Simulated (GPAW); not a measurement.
# Cu2O (Cuprite) (Pn-3m) in GPAW: settings compared

Aim: see how the results for Cu2O (Cuprite) move with the level of theory and the settings. Levels: PBE, PBE+U. Tasks: equation of state, dielectric tensor.

All numbers are computed with GPAW 26.7.0; they aren't measurements. Logs are shortened: lines on timing, memory, paths and dates and some standing lists are left out, and cuts for length are marked. The log counts tension as positive stress, the text compression.

### 1 Starting point

Symmetry: Pn-3m, No. 224, cubic system. The conventional cell has a = 4.260 Å, b = 4.260 Å, c = 4.260 Å, α = 90.00°, β = 90.00°, γ = 90.00°. Cu (site symmetry -3m) is surrounded by 2 O at 1.84 Å. O (site symmetry -43m) has 4 Cu at 1.84 Å as nearest neighbours.

### 2 Equation of state, PBE

run.py

```python
from ase.eos import EquationOfState
from ase.io import Trajectory
from ase.spacegroup import crystal
from ase.units import GPa
from gpaw import GPAW

# Cu 4b
# O 2a
atoms = crystal(['Cu', 'O'],
                basis=[[0.75, 0.25, 0.75],
                       [0.5, 0.5, 0.5]],
                spacegroup=224, setting=1,  # Pn-3m
                cellpar=[4.26, 4.26, 4.26, 90.0, 90.0, 90.0],
                primitive_cell=True)

traj = Trajectory('eos.traj', 'w')
volumes, energies = [], []
for x in [0.94, 0.96, 0.98, 1.0, 1.02, 1.04, 1.06]:
    a = atoms.copy()
    a.set_cell(atoms.cell * x**(1 / 3), scale_atoms=True)
    calc = GPAW(mode='fd',
                h=0.16,
                xc='PBE',
                kpts={'size': (5, 5, 5), 'gamma': True},
                occupations={'name': 'fermi-dirac', 'width': 0.05},
                nbands=51,
                convergence={'density': 1e-05, 'energy': 1e-05},
                maxiter=150,
                txt=f'eos-{x:.2f}.txt')
    a.calc = calc
    energies.append(a.get_potential_energy(force_consistent=True))
    volumes.append(a.get_volume())
    calc.write(f'eos-{x:.2f}.gpw')
    traj.write(a)
    print(f'{x:.2f} {volumes[-1]:10.4f} A^3 {energies[-1]:14.6f} eV', flush=True)

v0, e0, B = EquationOfState(volumes, energies, eos='birchmurnaghan').fit()
print(f'V0 = {v0:.4f} A^3, E0 = {e0:.6f} eV, B0 = {B / GPa:.2f} GPa')
```

Potentials or basis: GPAW PAW data sets (gpaw-data 1.2.1), fd.

Launch:

```
$ OMP_NUM_THREADS=1 python run.py
```

The program printed:

```text
__  _  _
 | _ |_)|_||  |
 |__||  | ||/\| - 26.7.0

Input parameters:
  mode=FD(),
  convergence={'density': 1e-05, 'energy': 1e-05},
  h=0.16,
  kpts=MonkhorstPack(size=(5, 5, 5), gamma=True),
  maxiter=150,
  nbands=51,
  occupations=Occupations(name='fermi-dirac', width=0.05),
  xc=XC(name='PBE')

Diagonalizing LCAO Hamiltonian
Converting LCAO to fd mode
    .---------.
   /|         |
  / | Cu      |
 *  |         |
 |  |  O CuCu |
 |  .---------.
 | /Cu       /
 |/         /
 O---------*

Atoms  # Å, Bohr magnetons
|   | symbol |        x |        y |        z |    initial magnetic moments |
|---|--------|----------|----------|----------|-----------------------------|
| 0 |     Cu | 3.129778 | 1.043259 | 3.129778 | ( 0.0000,  0.0000,  0.0000) |
| 1 |     Cu | 1.043259 | 3.129778 | 3.129778 | ( 0.0000,  0.0000,  0.0000) |
| 2 |     Cu | 1.043259 | 1.043259 | 1.043259 | ( 0.0000,  0.0000,  0.0000) |
| 3 |     Cu | 3.129778 | 3.129778 | 1.043259 | ( 0.0000,  0.0000,  0.0000) |
| 4 |      O | 2.086518 | 2.086518 | 2.086518 | ( 0.0000,  0.0000,  0.0000) |
| 5 |      O | 0.000000 | 0.000000 | 0.000000 | ( 0.0000,  0.0000,  0.0000) |

Unit cell  # Å
| periodic |        x |        y |        z |  lengths |    angles |
|----------|----------|----------|----------|----------|-----------|
|      yes | 4.173037 | 0.000000 | 0.000000 | 4.173037 | 90.000000 |
|      yes | 0.000000 | 4.173037 | 0.000000 | 4.173037 | 90.000000 |
|      yes | 0.000000 | 0.000000 | 4.173037 | 4.173037 | 90.000000 |

Number of symmetries: 24
Symmetry operations  # r_c * U_cc + t_c -> r_c
|    | kind |            matrix            |
|----|------|------------------------------|
|  0 |  E   |  1, 0, 0,  0, 1, 0,  0, 0, 1 |
|  1 |  σ   |  1, 0, 0,  0, 0, 1,  0, 1, 0 |
|  2 |  σ   |  1, 0, 0,  0, 0,-1,  0,-1, 0 |
|  3 |  C2  |  1, 0, 0,  0,-1, 0,  0, 0,-1 |
|  4 |  σ   |  0, 1, 0,  1, 0, 0,  0, 0, 1 |
|  5 |  C3  |  0, 1, 0,  0, 0, 1,  1, 0, 0 |
|  6 |  C3  |  0, 1, 0,  0, 0,-1, -1, 0, 0 |
|  7 |  S4  |  0, 1, 0, -1, 0, 0,  0, 0,-1 |
|  8 |  C3  |  0, 0, 1,  1, 0, 0,  0, 1, 0 |
|  9 |  σ   |  0, 0, 1,  0, 1, 0,  1, 0, 0 |
| 10 |  S4  |  0, 0, 1,  0,-1, 0, -1, 0, 0 |
| 11 |  C3  |  0, 0, 1, -1, 0, 0,  0,-1, 0 |
| 12 |  C3  |  0, 0,-1,  1, 0, 0,  0,-1, 0 |
| 13 |  σ   |  0, 0,-1,  0, 1, 0, -1, 0, 0 |
| 14 |  S4  |  0, 0,-1,  0,-1, 0,  1, 0, 0 |
| 15 |  C3  |  0, 0,-1, -1, 0, 0,  0, 1, 0 |
| 16 |  S4  |  0,-1, 0,  1, 0, 0,  0, 0,-1 |
| 17 |  C3  |  0,-1, 0,  0, 0, 1, -1, 0, 0 |
| 18 |  C3  |  0,-1, 0,  0, 0,-1,  1, 0, 0 |
| 19 |  σ   |  0,-1, 0, -1, 0, 0,  0, 0, 1 |
| 20 |  C2  | -1, 0, 0,  0, 1, 0,  0, 0,-1 |
| 21 |  S4  | -1, 0, 0,  0, 0, 1,  0,-1, 0 |
| 22 |  S4  | -1, 0, 0,  0, 0,-1,  0, 1, 0 |
| 23 |  C2  | -1, 0, 0,  0,-1, 0,  0, 0, 1 |

BZ-sampling:
  Number of BZ points: 125
  Number of IBZ points: 10

  Monkhorst-Pack size: [5, 5, 5]
  Monkhorst-Pack shift: [0, 0, 0]

K-points  # in reciprocal-cell coordinates
|   |                                coordinates |     weight |
|---|--------------------------------------------|------------|
| 0 | (  0.00000000,   0.00000000,   0.00000000) | 0.00800000 |
| 1 | (  0.20000000,   0.00000000,   0.00000000) | 0.04800000 |
| 2 | (  0.20000000,   0.20000000,   0.00000000) | 0.09600000 |
| 3 | (  0.20000000,   0.20000000,   0.20000000) | 0.06400000 |
| 4 | (  0.40000000,   0.00000000,   0.00000000) | 0.04800000 |
| 5 | (  0.40000000,   0.20000000,   0.00000000) | 0.19200000 |
| 6 | (  0.40000000,   0.20000000,   0.20000000) | 0.19200000 |
| 7 | (  0.40000000,   0.40000000,   0.00000000) | 0.09600000 |
| 8 | (  0.40000000,   0.40000000,   0.20000000) | 0.19200000 |
| 9 | (  0.40000000,   0.40000000,   0.40000000) | 0.06400000 |

Uniform wave function grid shape: (np.int64(28), np.int64(28), np.int64(28))
Spin-components: 1 (collinear spins)
Bands:           51
Projectors:      34
Spin-degeneracy: 2
Datatype:        complex128

Parallelization:
  kpt:    1
  domain: 1
  band:   1

Density:
  Valence electrons: 56.0
  Components: 1
  Grid points: [28 28 28]
  Charge: 0.0  # |e|

Potential:
  Grid points: [28 28 28]

species:
  Cu:
    name:    Copper
    Z:       29.0
    valence: 11
    core:    18
    charge:  0.0  # [|e|]
    compensation charges:
      type: gauss
      rc: 0.33  # [Å]
      lmax: 2
    cutoffs:
      filter: 2.06  # [Å]
      core: 2.43  # [Å]
    projectors
    | kind |    occ | energy [eV] | rcut [Å] |
    |------|--------|-------------|----------|
    |   4s |  1.000 |      -4.609 |    1.164 |
    |   4p |  0.000 |      -0.698 |    1.164 |
    |   3d | 10.000 |      -5.039 |    1.058 |
    |    s |        |      22.603 |    1.164 |
    |    p |        |      26.513 |    1.164 |
    |    d |        |      22.172 |    1.058 |

    Using partial waves for Cu as LCAO basis

  O:
    name:    Oxygen
    Z:       8.0
    valence: 6
    core:    2
    charge:  0.0  # [|e|]
    compensation charges:
      type: gauss
      rc: 0.21  # [Å]
      lmax: 2
    cutoffs:
      filter: 1.17  # [Å]
      core: 0.83  # [Å]
    projectors
    | kind |    occ | energy [eV] | rcut [Å] |
    |------|--------|-------------|----------|
    |   2s |  2.000 |     -23.961 |    0.688 |
    |   2p |  4.000 |      -9.029 |    0.598 |
    |    s |        |       3.251 |    0.688 |
    |    p |        |      18.182 |    0.598 |
    |    d |        |       0.000 |    0.619 |

    Using partial waves for O as LCAO basis

Reference energy: -184167.511967  # eV

eigensolver:
  PPCG
  Converge bands: occupied
  niter=2

density mixing:
  MSR1-Mixer
  Pratt-step length: 0.05
  Maximum mixing coefficient: 0.75
  Old densities: 10
  SVD Regularization: 0.005
  Good broyden scale: 1.0
  Trust region scale: 1.0
  Backstep threshold: 4.0
  History deletion threshold: 6.0
  Fourier metric: weight=20.0, sigma=0.015

occupation numbers:
  Fermi-Dirac:
    width: 0.0500  # eV

FastPoissonSolver using
    Stencil: 6*3+1=19 point O(h^6) finite-difference Laplacian
    FFT axes: [np.int64(0), np.int64(1), np.int64(2)]
    FST axes: []

xc functional:
  name: PBE with 2 nearest neighbor stencil
interpolation: tri-quintic # 5. degree polynomial

convergence criteria:
- Maximum integral of absolute [dens]ity change: 1e-05 electrons / valence electron
- Maximum [total energy] change in last 3 cyles: 1e-05 eV / valence electron
- Maximum integral of absolute [eigenst]ate change: 4e-08 eV^2 / valence electron
maximum number of iterations: 150

SCF iterations
|iter     | |      energy | eigst |  dens |
|---------|-|-------------|-------|-------|
|iter:   1| |  -33.346079 | +0.86 |       |
|iter:   2| |  -31.055407 | -0.34 | -0.97 |
|iter:   3| |  -27.387756 | -0.12 | -1.08 |
|iter:   4| |  -27.318264 | -1.26 | -1.72 |
|iter:   5| |  -27.290557 | -2.19 | -1.90 |
|iter:   6| |  -27.290062 | -2.75 | -2.57 |
|iter:   7| |  -27.290139c| -3.55 | -3.19 |
|iter:   8| |  -27.290140c| -3.99 | -3.58 |
|iter:   9| |  -27.290144c| -4.59 | -4.08 |
|iter:  10| |  -27.290146c| -5.03 | -4.43 |
|iter:  11| |  -27.290146c| -5.53 | -4.70 |
|iter:  12| |  -27.290147c| -5.98 | -5.20c|
|iter:  13| |  -27.290147c| -6.51 | -5.76c|
|iter:  14| |  -27.290147c| -7.00 | -6.03c|
|iter:  15| |  -27.290147c| -7.53c| -6.12c|

Converged in 15 steps
Energy contributions relative to reference atoms: (reference = -184167.511967)

Energy contributions:
  Kinetic:           3.525863
  Coulomb:         -11.197796
  Zero:              1.011466
  External:          0.000000
  Xc:              -20.629666
  Entropy:          -0.000028
  Spinorbit:         0.000000
  ----------------------------
  Free energy:     -27.290160
  Extrapolated:    -27.290147

dipole moment: (-11.688011, -11.688011, -11.688011)  # |e|*Ang

Fermi level: 6.494
Eigenvalues  # (at kpt = [0.000, 0.000, 0.000])
| band index |      eig [eV] | occ [0-2] |
|------------|---------------|-----------|
|          0 |       -14.541 |     2.000 |
|        ... |               |           |
|         20 |         4.160 |     2.000 |
|         21 |         4.160 |     2.000 |
|         22 |         4.380 |     2.000 |
|         23 |         4.380 |     2.000 |
|         24 |         4.380 |     2.000 |
|         25 |         6.108 |     1.999 |
|         26 |         6.108 |     1.999 |
|         27 |         6.108 |     1.999 |
|         28 |         6.804 |     0.004 |
|         29 |         7.115 |     0.000 |
|         30 |         7.115 |     0.000 |
|         31 |        14.425 |     0.000 |
|         32 |        14.425 |     0.000 |
|         33 |        14.425 |     0.000 |
|         34 |        15.620 |     0.000 |
|         35 |        15.620 |     0.000 |
|        ... |               |           |
|         50 |        30.813 |     0.000 |

Gap: 0.696 eV
Transition (v -> c):
  (s=0, k=0, n=27, [0.00, 0.00, 0.00]) -> (s=0, k=0, n=28, [0.00, 0.00, 0.00])
No difference between direct/indirect transitions
# Writing to eos-0.94.gpw (mode='')
```

Run time: 19 min. Hardware: 1 thread of Arm Neoverse V1, shared host; peak memory 1.3 GiB.

What came out:

| Property | Result |
| --- | --- |
| Equilibrium volume | 13.64 Å³/atom (rough: see the caveat) |
| Bulk modulus | 96 GPa (rough) |

Energy against volume, from the lowest point:
```tsv
volume (Å³/atom)	energy (meV/atom)
12.112	67.72
12.369	44.54
12.627	26.96
12.885	14.29
13.142	5.90
13.400	1.27
13.658	0.00
```

Caveat: with these Cu and Au data sets, volumes or pressures lay over 1.5 % or 2 GPa off other programs in two to four cells of ten; the minimum lies near or beyond the end of the volumes run; the run has no spin polarisation.

(Continued in part 2 of 2.)
